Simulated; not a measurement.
# Zone-centre phonons of MnRh at 5 GPa: input and output

The calculation used an electronic-structure code, DFT PBEsol, scalar-relativistic, plane waves, PAW.

Launched with:
```bash
dft run input.yaml --threads 1 --pin off --max-ram 3072MiB --backend cpu --events-out ev --progress --plain --runs-dir out
```

Input (bare energies are in eV):
```yaml
crystal:
  lattice:
    - [2.9650256181, 0.0, 0.0]
    - [0.0, 2.9650256181, 0.0]
    - [0.0, 0.0, 2.9650256181]
  atoms:
    - { symbol: Mn, position: [0.0, 0.0, 0.0], spin: 3.64 }
    - { symbol: Rh, position: [0.5, 0.5, 0.5], spin: 0.64 }
basis:
  ecutwfc: 420
kpoints:
  mp_grid: { grid: [14, 14, 14] }
hamiltonian:
  xc: pbesol
scf:
  occupations: { method: gaussian, width: 0.2 }
output:
  eigenvalues: true
  populations: true
magnetization:
  spin_polarized: true
phonons:
  method: dfpt
  eigenvectors: true
```

The end of the output:
```
--- Phonons (Γ-DFPT): 2 representative perturbations + reference, on 288 of 2744 k-points (Σ response iterations 6) ---
  k mesh reduced under 8 symmetry operations, with k and −k counted as one. Each operation leaves every solved perturbation unchanged. A smaller set is not used because it would not reduce the number of displacements ...
  ASR residual: 7.323e-5 → 0.000e0 eV/Å²; symmetrization residual: 1.210e-6 eV/Å²
  ASR residual per site (eV/Å²): 5.07e-5 7.32e-5
  Γ frequencies (cm⁻¹): 0.00 0.00 0.00 244.28 244.28 244.28
  non-analytic LO–TO correction: not included (Born effective charges unavailable; polar crystals: no LO–TO splitting at Γ)
--- Löwdin populations: 2 sites ---
  site symbol q [e]    m [muB]
     0     Mn     14.5147     3.4785
     1     Rh     17.1869     0.5645
  spilling = 0.009323 (of n_electrons = 32.000000)
```

The run took 91 s on 1 thread of Arm Neoverse V2 (shared host), peak memory 1.1 GiB.

In a metal, frequencies and elastic constants depend on the k mesh and the smearing, soft modes and shear constants most. Other phases may be more stable at this pressure.